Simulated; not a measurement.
**MgPd3: a faulty run and its cure**

Intended: MgPd3, PBE, plane waves and PAW. The input:

```yaml
crystal:
  lattice:
    - [-1.98811675, 1.98811675, 3.8681356]
    - [1.98811675, -1.98811675, 3.8681356]
    - [1.98811675, 1.98811675, -3.8681356]
  atoms:
    - { symbol: Mg, position: [0.0, 0.0, 0.0] }
    - { symbol: Pd, position: [0.5, 0.5, 0.0] }
    - { symbol: Pd, position: [0.75, 0.25, 0.5] }
    - { symbol: Pd, position: [0.25, 0.75, 0.5] }
basis:
  ecutwfc: 420
kpoints:
  mp_grid: { grid: [14, 14, 14] }
hamiltonian:
  xc: pbe
scf:
  occupations: { method: gaussian, width: 0.1 }
  max_iter: 12
  convergence: { dr2_threshold: "1e-19 eV" }
output:
  forces: true
  stress: true
  eigenvalues: true
```

From the log (HF is the Harris–Foulkes energy, dr2 the density residual in eV):

```text
Pseudopotential: Mg, paw, valence charge 10, recommended cutoff 420 eV (normal)
Pseudopotential: Pd, paw, valence charge 18, recommended cutoff 420 eV (normal)
Crystal: 4 atoms, lattice volume = 61.157 Å³
Basis set: ecut = 420 eV, 1193 PW (Γ), exchange–correlation on 64×64×64 points (8 copies of the dense FFT grid, shifted against one another)
Bands: 39, of which v1, the nominal top of the filled ones, is band 32 counted from 1 (31 counted from 0)
Symmetry: 16 space group operations
Space group: I4/mmm (ITA 139), of the structure as read, at distance tolerance 3.9e-5 Å
k-points: 244 of 2744
Initial density: superposition of atomic densities, corrected by the library's trained network
SCF iter   1: HF=-22844.231519 eV  Δρ=6.20e-3  dr2=1.10e-2
SCF iter   2: HF=-22844.230277 eV  Δρ=2.91e-3  dr2=2.49e-3
SCF iter   3: HF=-22844.229948 eV  Δρ=5.04e-4  dr2=2.13e-4
SCF iter   4: HF=-22844.229904 eV  Δρ=1.79e-4  dr2=3.45e-5
   ...
SCF iter  10: HF=-22844.229893 eV  Δρ=1.04e-7  dr2=9.00e-12
SCF iter  11: HF=-22844.229893 eV  Δρ=2.92e-8  dr2=4.60e-13
SCF iter  12: HF=-22844.229893 eV  Δρ=7.94e-9  dr2=4.60e-14
Error: did not converge after 12 iterations: dr2 = 4.60e-14 (threshold 1.00e-19), under the density mixer `msr1`, which `scf.mixing.algorithm: auto` chose by the deck's other keys (type `scf.mixing.algorithm: msr1` to keep it); raise `scf.max_iter`, which need not help a stalled SCF …
```

Task: Why did this happen?

Result: The fault is an SCF threshold too tight for the iterations allowed. The residual can't fall so far within the iterations allowed. The cure is the default threshold.

Fix:

```diff
 scf:
-  max_iter: 12
-  convergence: { dr2_threshold: "1e-19 eV" }
```

Result of the mended run: a pressure of 3.56 GPa, no gap.

Run times: of two timed runs behind this (inputs of 4 atoms; 1 unconverged or failed), the shorter lasted 17 s of wall time and the longer 20 s, on 2 threads (processor not recorded). The program was a development build.
